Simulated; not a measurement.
# PrO (Fm-3m): convergence with wavefunction cutoff

Aim: find how far wavefunction cutoff must go before the results for PrO settle, at PBE. This setting moves, with any that are tied to it; all else stays.

Everything below comes from runs of the program. Logs are shortened: lines on timing, memory, paths and dates and some standing lists are left out, and cuts for length are marked.

## Step 1: The structure

The structure is cubic, space group Fm-3m (No. 225). Conventional cell: a = 5.079 Å, b = 5.079 Å, c = 5.079 Å, α = 90.00°, β = 90.00°, γ = 90.00°. Pr (site symmetry m-3m) is surrounded by 6 O at 2.54 Å. O (site symmetry m-3m) has 6 Pr at 2.54 Å as nearest neighbours.

The cell comes from a database or a generator and needn't be the stable form of this composition.

## Step 2: With wavefunction cutoff 200 eV

File input.yaml:

```yaml
crystal:
  lattice:
    - [0.0, 2.5393665511, 2.5393665511]
    - [2.5393665511, 0.0, 2.5393665511]
    - [2.5393665511, 2.5393665511, 0.0]
  atoms:
    - { symbol: Pr, position: [0.0, 0.0, 0.0], spin: 2.0 }
    - { symbol: O, position: [0.5, 0.5, 0.5] }
hamiltonian:
  xc: pbe
  pseudopotentials: { kind: paw }
magnetization:
  spin_polarized: true
kpoints:
  mp_grid: { grid: [8, 8, 8] }
scf:
  occupations: { method: methfessel_paxton, width: 0.05 }
output:
  forces: true
  stress: true
  eigenvalues: true
basis:
  ecutwfc: "200 eV"
```

Potentials or basis: built-in PAW.

Launch:

```bash
$ dft run input.yaml --threads 2 --pin off --max-ram 5632MiB --backend cpu --events-out ev --progress --plain --runs-dir out
```

What it wrote:

```text
Warning: basis.ecutwfc = 200 eV is below the records' recommended 420 eV, and the density's cutoff is lower with it unless basis.ecutrho_ratio is high enough to keep the records' density cutoff: compare with a run at a higher cutoff
Warning: where an SCF of this run starts from atoms to list the orders of its open shells, Pr (site 0, from 0) starts with 2.02 μB on its 4f shell, in the place of the 2.00 μB that the deck gives it: an open f shell starts with all that it can hold by Hund's first rule. To start from spheres of the given moment, type scf.initial_density.shell_occupations: []
Warning: RAYON_NUM_THREADS=2 ignored (pool sized by the plan → 2); use --threads N
band count auto-derived: 19 (N_el = 19.0; filled up to band 10; 15 by the electrons, moments and atoms)
Engine: dft, aarch64-unknown-linux-gnu
Pseudopotentials: kind: paw
Pseudopotential: Pr, paw, valence charge 13, recommended cutoff 420 eV (normal), Pr.paw
Pseudopotential: O, paw, valence charge 6, recommended cutoff 420 eV (normal), O.paw
Functional definition: PBE
  parameter kappa = 0.804
  parameter beta = 0.06672455060314922
  exchange = pbe_x(kappa = kappa, mu = beta*pi^2/3)
  correlation = pbe_c(beta = beta)
Crystal: 2 atoms, lattice volume = 32.750 Å³
Basis set: ecut = 200 eV, 181 PW (Γ), exchange–correlation on 36×36×36 points (8 copies of the dense FFT grid, shifted against one another)
Bands: 19, of which v1, the nominal top of the filled ones, is band 10 counted from 1 (9 counted from 0)
Symmetry: 48 space group operations
Space group: Fm-3m (ITA 225), of the structure as read, at distance tolerance 3.2e-5 Å
Magnetic group: BNS 225.116 (UNI 1618), of the structure as read, at distance tolerance 3.2e-5 Å
k-points: 29 of 512
Non-local potential: Pr, projectors of the file, l = 0: 3, l = 1: 2, l = 2: 2, l = 3: 3
Non-local potential: O, projectors of the file, l = 0: 2, l = 1: 2, l = 2: 1
PAW form: soft (Blöchl's): semilocal exchange-correlation on the pseudo side does not see the compensation charge
PAW one-centre angular grid: Pr, 590 points (default); XC on 64 Gauss nodes
PAW one-centre angular grid: O, 110 points (default); XC on 64 Gauss nodes
Initial density: superposition of atomic densities (chi_scale 0.1, normalization cell, long waves kept (reshape's long-wave potential 0.00 eV rms))
Starting moments: Σ|m| = 2 μB on 1 of 2 sites
Initial wavefunctions: pseudopotential atomic-orbital guess
Functional: x = pbe(κ = 0.804, μ = 0.2195149727645171), c = pbe(β = 0.06672455060314922)
SCF iter   1: F=—  HF=-7498.129733 eV  |F-HF|=—  |Δ(HF+E_count)|=         —  Δρ=1.16e-1 (↑1.16e-1 ↓1.14e-1)  dr2=1.24e1  dr2_m=2.62e-1  M=1.874 μB ∫|m|=1.959 μB  β_m=0.30  ethr=3.10e-3  ⟨swp⟩=4.7  Hψ=4479  notcnv=0
Mixer restart at iter 1: flushing history
preconditioner: auto → Kerker (q_TF=auto, 2.492 Å⁻¹)  [metal: Δε(μ)=0.011 eV  Ē_g=12.241 eV  σ=0.050 eV  W_gap=0.12  n_scr=14 (ndim 8)  ℏωp=26.8 eV  f_vac=0.000  D(μ)=6.61/eV (n_scr^D=112)]
spin=Collinear: Kerker preconditioning applied to the charge; magnetization (m = ρ↑ − ρ↓) channel mixes plain (no charge-response kernel on spin).
SCF iter   2: F=—  HF=-7495.783312 eV  |F-HF|=—  |Δ(HF+E_count)|=    2.35e0  Δρ=5.11e-2 (↑5.05e-2 ↓5.11e-2)  dr2=1.45e0  dr2_m=1.71e-1  M=2.074 μB ∫|m|=2.131 μB  β_m=0.39  ethr=3.10e-3  ⟨swp⟩=2.0  Hψ=2448  notcnv=0  defer=144
SCF iter   3: F=—  HF=-7495.677597 eV  |F-HF|=—  |Δ(HF+E_count)|=   1.06e-1  Δρ=2.46e-2 (↑2.46e-2 ↓1.94e-2)  dr2=1.90e-1  dr2_m=7.48e-2  M=2.185 μB ∫|m|=2.241 μB  β_m=0.69  ethr=3.10e-3  ⟨swp⟩=2.0  Hψ=2220  notcnv=0  defer=149
SCF iter   4: F=—  HF=-7495.900777 eV  |F-HF|=—  |Δ(HF+E_count)|=   2.23e-1  Δρ=1.12e-2 (↑1.12e-2 ↓5.69e-3)  dr2=5.71e-2  dr2_m=9.87e-3  M=2.366 μB ∫|m|=2.436 μB  β_m=0.85  ethr=1.00e-3  ⟨swp⟩=2.1  Hψ=2130  notcnv=0  defer=149
SCF iter   5: F=—  HF=-7495.925605 eV  |F-HF|=—  |Δ(HF+E_count)|=   2.48e-2  Δρ=2.30e-3 (↑2.30e-3 ↓1.73e-3)  dr2=3.21e-3  dr2_m=4.66e-4  M=2.483 μB ∫|m|=2.569 μB  β_m=0.92  ethr=3.00e-4  ⟨swp⟩=2.1  Hψ=2252  notcnv=0  defer=156
SCF iter   6: F=—  HF=-7495.928605 eV  |F-HF|=—  |Δ(HF+E_count)|=   3.00e-3  Δρ=7.38e-4 (↑7.38e-4 ↓6.68e-4)  dr2=1.43e-4  dr2_m=9.81e-5  M=2.538 μB ∫|m|=2.629 μB  β_m=0.96  ethr=1.69e-5  ⟨swp⟩=2.0  Hψ=2051  notcnv=0  defer=156
SCF iter   7: F=—  HF=-7495.929482 eV  |F-HF|=—  |Δ(HF+E_count)|=   8.77e-4  Δρ=4.48e-4 (↑4.48e-4 ↓4.00e-4)  dr2=3.69e-5  dr2_m=4.55e-5  M=2.559 μB ∫|m|=2.655 μB  β_m=0.98  ethr=7.50e-7  ⟨swp⟩=2.0  Hψ=1688  notcnv=0  defer=156
SCF iter   8: F=—  HF=-7495.933622 eV  |F-HF|=—  |Δ(HF+E_count)|=         —  Δρ=1.75e-4 (↑1.75e-4 ↓1.40e-4)  dr2=2.84e-5  dr2_m=2.78e-6  M=2.571 μB ∫|m|=2.671 μB  β_m=0.98  ethr=1.94e-7  ⟨swp⟩=2.0  Hψ=1671  notcnv=0  defer=156
Mixer restart at iter 8: flushing history
iteration 8: the input's own smearing fills from here on; a Gaussian of 0.05 eV has filled iterations ahead of it
SCF iter   9: F=—  HF=-7495.933629 eV  |F-HF|=—  |Δ(HF+E_count)|=   7.15e-6  S|Δr|=    0.00e0  Δρ=2.98e-4 (↑2.98e-4 ↓5.48e-5)  dr2=3.23e-5  dr2_m=5.52e-6  M=2.570 μB ∫|m|=2.671 μB  β_m=0.59  ethr=1.49e-7  ⟨swp⟩=2.0  Hψ=1505  notcnv=0  defer=156
SCF iter  10: F=—  HF=-7495.933623 eV  |F-HF|=—  |Δ(HF+E_count)|=   6.27e-6  S|Δr|=    0.00e0  Δρ=6.56e-5 (↑6.56e-5 ↓2.57e-5)  dr2=9.38e-7  dr2_m=4.25e-7  M=2.570 μB ∫|m|=2.671 μB  β_m=0.87  ethr=1.49e-7  ⟨swp⟩=2.4  Hψ=1408  notcnv=0  defer=156
SCF iter  11: F=-7495.933623 eV  HF=-7495.933623 eV  |F-HF|=9.51e-9  |Δ(HF+E_count)|=   3.64e-7  S|Δr|=    0.00e0  Δρ=9.00e-6 (↑9.00e-6 ↓7.15e-6)  dr2=5.84e-8  dr2_m=5.88e-9  M=2.570 μB ∫|m|=2.671 μB  ethr=5.26e-10  ⟨swp⟩=6.8  Hψ=4718  notcnv=0
SCF 1 converged in 11 iterations: F = -7495.933623 eV  dr2 = 5.84e-8
this state was not tested for a lower state beside it, because cold or Methfessel-Paxton smearing, or corrected tetrahedra, fill the levels in a way that the test cannot read (fill_not_monotonic; see scf.lower_state_search)
SCF converged after 11 iterations
Magnetization: 2.5700 μB (10.7850 up, 8.2150 down)
Absolute magnetization: 2.6712 μB (∫|ρ↑−ρ↓|, with the PAW one-centre terms)
Spin contamination: 0.0070 ħ² per cell (⟨S²⟩ above its minimum at these occupations)
Per-site moments (μB) at R_I (Å): [(2.2158210435104295, 1.0474887023287502), (-0.03489233951917229, 1.0474887023287502)]
Free energy (F): -7495.933623 eV
Harris-Foulkes:  -7495.933623 eV  (|F-HF|=9.51e-9)
Internal energy: -7495.933225 eV  (E = F + TS)
E sigma→0 (E₀):  -7495.933523 eV
Entropy (-TS):   -0.000398 eV (-0.199 meV/atom)
Fermi energy:    15.639774 eV
--- Per-component energies (eV) ---
  E_band       = 45.315050
  E_kinetic    = 541.166835
  E_local      = -710.734387  (includes V_loc(G=0)·N_el)
  E_nonlocal   = 96.560060
  E_hartree    = 252.184342
  E_xc         = -304.947751
  E_vxc        = -349.314443  (∫ρ·V_xc dr)
  E_paw        = -5796.747442  (= ΣΔE_a)
  E_vpaw       = -36.753193  (= ΣTr[D̂ρ^β])
  E_aug_tail   = 0.018392  (compensation charges beyond the density's cutoff)
  E_ewald      = -1573.433275
  E_smearing   = -0.000398  (= −TS)
  E_closure    = 0.000000  (closes the sum)
  Σ components = -7495.933623   (vs F -7495.933623, Δ=0.00e0)
--- Forces (eV/Å), atoms counted from 1 ---
  atom   1  Pr    -0.00000000     0.00000000     0.00000000
  atom   2  O      0.00000000    -0.00000000     0.00000000
  max |Σ_I F_I| component: 3.46e-29 eV/Å
--- Stress (GPa, compression-positive) ---
       -5.539300      -0.000000      -0.000000
       -0.000000      -5.539300      -0.000000
       -0.000000      -0.000000      -5.539300
  P = ⅓ Tr σ = -5.5393 GPa (-55.393 kbar)
--- Band table (eV; the first three rows and the last of 58) ---
  k-point 0 ↑: bands = ["-21.0971", "-4.7525", "-2.2373", "-2.2373", "-2.2373", "12.0313", "12.0313", "12.0313", "15.6866", "16.4394", "16.4394", "16.4394", "16.5952", "16.8510", "16.8510", "16.8510", "17.2375", "17.2375", "17.2375"]
  k-point 1 ↑: bands = ["-21.0654", "-5.0702", "-2.2703", "-2.2703", "-2.0923", "10.9194", "11.3899", "11.3899", "15.6515", "15.6515", "15.6808", "16.0071", "16.3982", "16.5282", "16.5315", "16.5315", "16.9720", "16.9720", "17.3500"]
  k-point 2 ↑: bands = ["-20.9814", "-5.6475", "-2.3214", "-2.3214", "-1.8192", "9.9938", "10.7139", "10.7139", "15.5708", "15.5708", "15.5877", "15.9702", "16.2184", "16.2395", "16.2395", "17.3714", "17.9477", "17.9477", "18.3736"]
  k-point 28 ↓: bands = ["-19.5621", "-5.4355", "-2.4047", "-2.4047", "-1.0840", "10.1582", "11.5426", "11.5426", "16.5202", "16.5202", "17.2263", "17.2455", "17.2455", "17.2756", "17.7541", "18.2496", "18.2496", "19.9043", "22.9066"]
```

Run time: 1.9 s. Hardware: 2 threads of Arm Neoverse V2, shared host; peak memory 0.3 GiB.

Results:

```yaml
Free_energy: -7495.9336 eV
Pressure: -5.5 GPa
Band_gap_on_the_k_mesh: none (metal or under the smearing width)
Net_moment: 2.57 μB per cell
Absolute_moment: 2.67 μB per cell
Site_moments: Pr +2.22; O -0.03 μB
```

## Step 3: With wavefunction cutoff 250 eV

Edit input.yaml of step 2 so:

```diff
@@ -22,2 +22,2 @@
 basis:
-  ecutwfc: "200 eV"
+  ecutwfc: "250 eV"
```

Potentials or basis: built-in PAW.

Launch:

```bash
$ dft run input.yaml --threads 2 --pin off --max-ram 5632MiB --backend cpu --events-out ev --progress --plain --runs-dir out
```

Run time: 6.8 s. Hardware: 2 threads of Arm Neoverse V2, shared host; peak memory 0.35 GiB.

What came out:

| Property | Result |
| --- | --- |
| Free energy | -7502.8996 eV |
| Pressure | -0.1 GPa |
| Band gap on the k mesh | none (metal or under the smearing width) |
| Net moment | 2.59 μB per cell |
| Absolute moment | 2.72 μB per cell |
| Site moments | Pr +2.20; O -0.05 μB |

## Step 4: With wavefunction cutoff 300 eV

Edit input.yaml of step 3 so:

```diff
@@ -22,2 +22,2 @@
 basis:
-  ecutwfc: "250 eV"
+  ecutwfc: "300 eV"
```

Launch:

```bash
$ dft run input.yaml --threads 2 --pin off --max-ram 5632MiB --backend cpu --events-out ev --progress --plain --runs-dir out
```

Run time: 9 s. Hardware: 2 threads of Arm Neoverse V2, shared host; peak memory 0.37 GiB.

What came out:

| Property | Result |
| --- | --- |
| Free energy | -7504.6590 eV |
| Pressure | -2.9 GPa |
| Band gap on the k mesh | none (metal or under the smearing width) |
| Net moment | 2.56 μB per cell |
| Absolute moment | 2.70 μB per cell |
| Site moments | Pr +2.17; O -0.05 μB |

## Step 5: With wavefunction cutoff 350 eV

Edit input.yaml of step 4 so:

```diff
@@ -22,2 +22,2 @@
 basis:
-  ecutwfc: "300 eV"
+  ecutwfc: "350 eV"
```

Launch:

```bash
$ dft run input.yaml --threads 2 --pin off --max-ram 5632MiB --backend cpu --events-out ev --progress --plain --runs-dir out
```

Run time: 9.2 s. Hardware: 2 threads of Arm Neoverse V2, shared host; peak memory 0.38 GiB.

What came out:

- Free energy: -7505.0814 eV
- Pressure: -3.4 GPa
- Band gap on the k mesh: none (metal or under the smearing width)
- Net moment: 2.55 μB per cell
- Absolute moment: 2.68 μB per cell
- Site moments: Pr +2.16; O -0.05 μB

## Step 6: With wavefunction cutoff 400 eV

Edit input.yaml of step 5 so:

```diff
@@ -22,2 +22,2 @@
 basis:
-  ecutwfc: "350 eV"
+  ecutwfc: "400 eV"
```

Potentials or basis: built-in PAW.

Launch:

```bash
$ dft run input.yaml --threads 2 --pin off --max-ram 5632MiB --backend cpu --events-out ev --progress --plain --runs-dir out
```

Wall time 10 s (2 threads of Arm Neoverse V2, shared host); peak memory 0.39 GiB.

It converged, with:

| Property | Result |
| --- | --- |
| Free energy | -7505.1704 eV |
| Pressure | -3.5 GPa |
| Band gap on the k mesh | none (metal or under the smearing width) |
| Net moment | 2.55 μB per cell |
| Absolute moment | 2.68 μB per cell |
| Site moments | Pr +2.16; O -0.05 μB |

## Step 7: With wavefunction cutoff 450 eV

Edit input.yaml of step 6 so:

```diff
@@ -22,2 +22,2 @@
 basis:
-  ecutwfc: "400 eV"
+  ecutwfc: "450 eV"
```

Launch:

```bash
$ dft run input.yaml --threads 2 --pin off --max-ram 5632MiB --backend cpu --events-out ev --progress --plain --runs-dir out
```

Run time: 13 s. Hardware: 2 threads of Arm Neoverse V2, shared host; peak memory 0.42 GiB.

The run converged. Its results:

```
Free energy            : -7505.1840 eV
Pressure               : -3.5 GPa
Band gap on the k mesh : none (metal or under the smearing width)
Net moment             : 2.55 μB per cell
Absolute moment        : 2.68 μB per cell
Site moments           : Pr +2.16; O -0.05 μB
```

## Step 8: With wavefunction cutoff 500 eV

Edit input.yaml of step 7 so:

```diff
@@ -22,2 +22,2 @@
 basis:
-  ecutwfc: "450 eV"
+  ecutwfc: "500 eV"
```

Launch:

```bash
$ dft run input.yaml --threads 2 --pin off --max-ram 5632MiB --backend cpu --events-out ev --progress --plain --runs-dir out
```

It took 13 s on 2 threads of Arm Neoverse V2, shared host; peak memory 0.43 GiB.

It converged, with:

| Quantity | Value |
| --- | --- |
| Free energy | -7505.1857 eV |
| Pressure | -3.5 GPa |
| Band gap on the k mesh | none (metal or under the smearing width) |
| Net moment | 2.55 μB per cell |
| Absolute moment | 2.68 μB per cell |
| Site moments | Pr +2.16; O -0.05 μB |

## Step 9: With wavefunction cutoff 600 eV

Edit input.yaml of step 8 so:

```diff
@@ -22,2 +22,2 @@
 basis:
-  ecutwfc: "500 eV"
+  ecutwfc: "600 eV"
```

Potentials or basis: built-in PAW.

Launch:

```bash
$ dft run input.yaml --threads 2 --pin off --max-ram 5632MiB --backend cpu --events-out ev --progress --plain --runs-dir out
```

Run time: 16 s. Hardware: 2 threads of Arm Neoverse V2, shared host; peak memory 0.47 GiB.

The run converged. Its results:

```yaml
Free_energy: -7505.1866 eV
Pressure: -3.5 GPa
Band_gap_on_the_k_mesh: none (metal or under the smearing width)
Net_moment: 2.55 μB per cell
Absolute_moment: 2.68 μB per cell
Site_moments: Pr +2.16; O -0.05 μB
```

## Step 10: With wavefunction cutoff 800 eV

Edit input.yaml of step 9 so:

```diff
@@ -22,2 +22,2 @@
 basis:
-  ecutwfc: "600 eV"
+  ecutwfc: "800 eV"
```

Launch:

```bash
$ dft run input.yaml --threads 2 --pin off --max-ram 5632MiB --backend cpu --events-out ev --progress --plain --runs-dir out
```

Run time: 24 s. Hardware: 2 threads of Arm Neoverse V2, shared host; peak memory 0.57 GiB.

The run converged. Its results:

```yaml
Free_energy: -7505.1871 eV
Pressure: -3.5 GPa
Band_gap_on_the_k_mesh: none (metal or under the smearing width)
Net_moment: 2.55 μB per cell
Absolute_moment: 2.68 μB per cell
Site_moments: Pr +2.16; O -0.05 μB
```

## Step 11: Result

| wavefunction cutoff | energy less the tightest run, at zero smearing (meV/atom) | pressure (GPa) | absolute moment (μB) | SCF cycles | CPU time (s) | peak memory (GiB) |
| --- | --- | --- | --- | --- | --- | --- |
| 200 eV | 4626.79 | -5.54 | 2.67 | 11 | 3 | 0.3 |
| 250 eV | 1143.76 | -0.11 | 2.72 | 36 | 12 | 0.35 |
| 300 eV | 264.04 | -2.92 | 2.70 | 38 | 17 | 0.37 |
| 350 eV | 52.83 | -3.41 | 2.68 | 36 | 17 | 0.38 |
| 400 eV | 8.34 | -3.52 | 2.68 | 37 | 19 | 0.39 |
| 450 eV | 1.55 | -3.51 | 2.68 | 37 | 25 | 0.42 |
| 500 eV | 0.68 | -3.50 | 2.68 | 35 | 25 | 0.43 |
| 600 eV | 0.26 | -3.50 | 2.68 | 36 | 30 | 0.47 |
| 800 eV | 0.00 | -3.50 | 2.68 | 36 | 46 | 0.57 |

Against the tightest run, the energy stays within 1 meV/atom from 500 eV on; the pressure stays within 0.1 GPa from 350 eV on; the absolute moment stays within 0.02 μB from 300 eV on. The tightest run that finished is the yardstick and may itself not be fully converged.

Caveats: the magnetic or orbital state may not be the lowest; spin-orbit coupling is left out, which moves the levels of the heavy elements; without U or exact exchange the f levels are misplaced, which can close gaps and shift moments and volumes.
